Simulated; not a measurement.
Space group Fd-3m:1 (No. 227). a = 8.085 Å, b = 8.085 Å, c = 8.085 Å, α = 90.00°, β = 90.00°, γ = 90.00°
| atom | site | symmetry | x | y | z |
| --- | --- | --- | --- | --- | --- |
| Bi | 8a | -43m | 0.5000 | 0.0000 | 0.5000 |
| Au | 16d | .-3m | 0.1250 | 0.6250 | 0.1250 |

Equation of state of this BiAu$_{2}$ structure (not necessarily the ground state), with shape and atoms relaxed at each volume where symmetry leaves them free. It has no gap at any of these volumes. Theory: DFT PBE, scalar-relativistic, plane waves, PAW.

Settings: cutoff 420 eV, Γ-centred mesh 8×8×8 on the computed 6-atom cell, Gaussian smearing of 0.10 eV; no spin polarisation.

```json
{"V (Å³/atom)": "19.378", "E − E(largest V) (meV/atom)": "74.12", "P (GPa)": "18.30"}
{"V (Å³/atom)": "20.039", "E − E(largest V) (meV/atom)": "11.40", "P (GPa)": "12.33"}
{"V (Å³/atom)": "20.699", "E − E(largest V) (meV/atom)": "-28.93", "P (GPa)": "7.40"}
{"V (Å³/atom)": "21.360", "E − E(largest V) (meV/atom)": "-50.77", "P (GPa)": "3.33"}
{"V (Å³/atom)": "22.020", "E − E(largest V) (meV/atom)": "-57.32", "P (GPa)": "-0.04"}
{"V (Å³/atom)": "22.681", "E − E(largest V) (meV/atom)": "-51.27", "P (GPa)": "-2.81"}
{"V (Å³/atom)": "23.342", "E − E(largest V) (meV/atom)": "-34.84", "P (GPa)": "-5.08"}
{"V (Å³/atom)": "24.222", "E − E(largest V) (meV/atom)": "0.00", "P (GPa)": "-7.48"}
```

Question: Fit a third-order Birch–Murnaghan equation to E(V).

Answer: V0 = 22.01 Å³/atom, B0 = 102 GPa, B0' = 5.4.

Spin-orbit coupling is left out, which matters for the bands of heavy elements.

Wall times with 6 atoms in the input, where recorded: PBE single point (7 runs), 11 to 17 s each; PBE cell relaxation, 88 s. They ran on one thread of Arm Neoverse V2. Launch command: `dft run input.yaml --threads 1 --pin off --max-ram 2560MiB --backend cpu --events-out ev --progress --plain --runs-dir out`. Each time covers all that its run computed. The hosts were shared, so the times are rough. The program was a development build.
